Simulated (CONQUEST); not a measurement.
Runs of CONQUEST 1.3 on MgO. The structure is cubic, space group Fm-3m (No. 225). Conventional cell: a = 4.194 Å, b = 4.194 Å, c = 4.194 Å, α = 90.00°, β = 90.00°, γ = 90.00°. Mg (site symmetry m-3m) has 6 O at 2.10 Å as nearest neighbours. O (site symmetry m-3m) has 6 Mg at 2.10 Å as nearest neighbours. The cell is a database's computed one.

```tsv
task	level	potentials or basis	spin	fixed moment (μB)	cell	k mesh	smearing	gap on the mesh (eV)	pressure (GPa)	moment (μB)
density of states	revPBE	PseudoDojo NC PBE, DZP, grid cutoff 120 Ha	off	-	as given	8 × 8 × 5	fermi-dirac 0.05 eV	4.91	-	-
density of states	PBEsol	PseudoDojo NC PBEsol, DZP, grid cutoff 120 Ha	off	-	volume scaled by 0.8	6 × 6 × 5	fermi-dirac 0.05 eV	7.22	-	-
density of states	PBE	PseudoDojo NC PBE, SZ, grid cutoff 100 Ha	off	-	as given	8 × 8 × 5	fermi-dirac 0.05 eV	2.42	-	-
single point	PBE	PseudoDojo NC PBEsol, SZ, grid cutoff 120 Ha	collinear, ferromagnetic start	1	as given	8 × 8 × 5	fermi-dirac 0.05 eV	-	38.9	1.00
single point	PBEsol	PseudoDojo NC PBEsol, SZ, grid cutoff 100 Ha	off	-	as given	8 × 8 × 5	fermi-dirac 0.05 eV	(a)	(b)	-
band structure	PBE	PseudoDojo NC PBEsol, SZ, grid cutoff 120 Ha	collinear, ferromagnetic start	1	as given	8 × 8 × 5	fermi-dirac 0.05 eV	-	-	1.00
single point	B86bPBE	PseudoDojo NC PBE, SZP, grid cutoff 100 Ha	collinear, random start	-	edges of the box strained at random at fixed volume	7 × 8 × 6	methfessel-paxton of order 1 0.05 eV	4.42	14.8	0.00
```

Fill in the values left out.

(a) 2.37; (b) 12.8.

Caveats: the basis of atomic orbitals isn't converged, which shifts pressures, moduli and gaps; an odd mesh through Γ misses points on the zone boundary, where band edges often lie (some runs); the atomic basis is small (some runs); the potentials were made for another functional, which shifts forces and pressure (some runs); the total moment is fixed, so each spin has its own Fermi level (some runs); the pressure on the cell as given is tens of GPa (some runs); the run breaks the cell's symmetry a little (some runs).

Time and hardware: 7 timed runs behind this took 2.7 to 73 s of wall time each (median 42 s), on one thread of AMD EPYC 9R45 (Zen 5). Among them: PBE band structure, 2.7 s; PBEsol single point, 11 s; PBE single point, 62 s; B86bPBE single point, 73 s. Launch command of the longest: `Conquest`. The times give a sense of scale, and aren't a controlled comparison. The hosts were shared with other jobs, which can slow a run.
